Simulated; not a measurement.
**Debugging a calculation of AlNi3**

The input below was meant for crystalline AlNi3, with PBE, plane waves and PAW.

```yaml
crystal:
  lattice:
    - [0.0, 2.8018887551, 2.8018887551]
    - [2.8018887551, 0.0, 2.8018887551]
    - [2.8018887551, 2.8018887551, 0.0]
  atoms:
    - { symbol: Al, position: [0.5, 0.5, 0.5] }
    - { symbol: Ni, position: [0.25, 0.25, 0.25] }
    - { symbol: Ni, position: [0.0, 0.0, 0.0] }
    - { symbol: Ni, position: [0.75, 0.75, 0.75] }
basis:
  ecutwfc: 420
kpoints:
  mp_grid: { grid: [14, 14, 14] }
hamiltonian:
  xc: pbe
scf:
  occupations: { method: gaussian, width: 0.1 }
  max_iter: 2
  convergence: { accept_max_iter: true }
  initial_density: { chi_scale: 0, normalization: atom }
output:
  forces: true
  stress: true
  eigenvalues: true
```

Command:

```bash
dft run input.yaml --threads 1 --pin off --max-ram 2560MiB --backend cpu --events-out ev --progress --plain --runs-dir out
```

From the log (HF is the Harris–Foulkes energy, dr2 the density residual in eV):

```text
Warning: output.stress: scf.convergence.accept_max_iter lets an SCF close with its threshold on dr2 unmet. What such a close leaves in the stress no threshold then bounds, and a free energy that looks settled does not show it. To mend it, remove scf.convergence.accept_max_iter
Pseudopotential: Al, paw, valence charge 3, recommended cutoff 420 eV (normal)
Pseudopotential: Ni, paw, valence charge 18, recommended cutoff 420 eV (normal)
Crystal: 4 atoms, lattice volume = 43.993 Å³
Basis set: ecut = 420 eV, 869 PW (Γ), exchange–correlation on 54×54×54 points (8 copies of the dense FFT grid, shifted against one another)
Bands: 35, of which v1, the nominal top of the filled ones, is band 29 counted from 1 (28 counted from 0)
Symmetry: 48 space group operations
Space group: Fm-3m (ITA 225), of the structure as read, at distance tolerance 3.5e-5 Å
k-points: 104 of 2744
Initial density: superposition of atomic densities
SCF iter   1: HF=-18058.633815 eV  Δρ=8.67e-2  dr2=2.71e0
SCF iter   2: F=-18057.765952 eV  HF=-18058.380436 eV  Δρ=3.88e-2  dr2=8.16e-1
stopped at the declared iteration budget: scf.max_iter = 2 spent with dr2 = 8.2e-1 eV against the standard gate 1.0e-7 eV (scf.convergence.accept_max_iter; the run is reported unconverged — every observable carries the unconverged density's error)
SCF 1 stopped at its iteration budget after 2 iterations (unconverged): F = -18057.765952 eV  dr2 = 8.16e-1
SCF stopped at the declared iteration budget after 2 iterations (unconverged)
Free energy (F): -18057.765952 eV
E sigma→0 (E₀):  -18057.760265 eV
Entropy (-TS):   -0.011374 eV (-2.844 meV/atom)
Fermi energy:    16.201963 eV
--- Forces (eV/Å), atoms counted from 1 ---
  atom   1  Al    -0.00000000     0.00000000     0.00000000
  atom   2  Ni     0.00000000    -0.00000000     0.00000000
  atom   3  Ni     0.00000000    -0.00000000     0.00000000
  atom   4  Ni     0.00000000    -0.00000000     0.00000000
--- Stress (GPa, compression-positive) ---
       11.076643       0.000000       0.000000
       -0.000000      11.076643       0.000000
       -0.000000       0.000000      11.076643
  P = ⅓ Tr σ = 11.0766 GPa (110.766 kbar)
```

Task: What is wrong, and how is it cured?

Result: The fault is an unconverged density accepted at the iteration limit. The numbers come from a density that isn't self-consistent. The cure is a higher limit and no acceptance.

Mended input, as a difference (which also takes the starting density of the reference run):

```diff
 scf:
-  max_iter: 2
-  convergence: { accept_max_iter: true }
-  initial_density: { chi_scale: 0, normalization: atom }
```

Result of the mended run: a pressure of 7.11 GPa, no gap.

The mended run took 9.9 s on 1 thread of Intel(R) Xeon(R) Processor @ 2.70GHz, on a shared host, peak memory 0.43 GiB.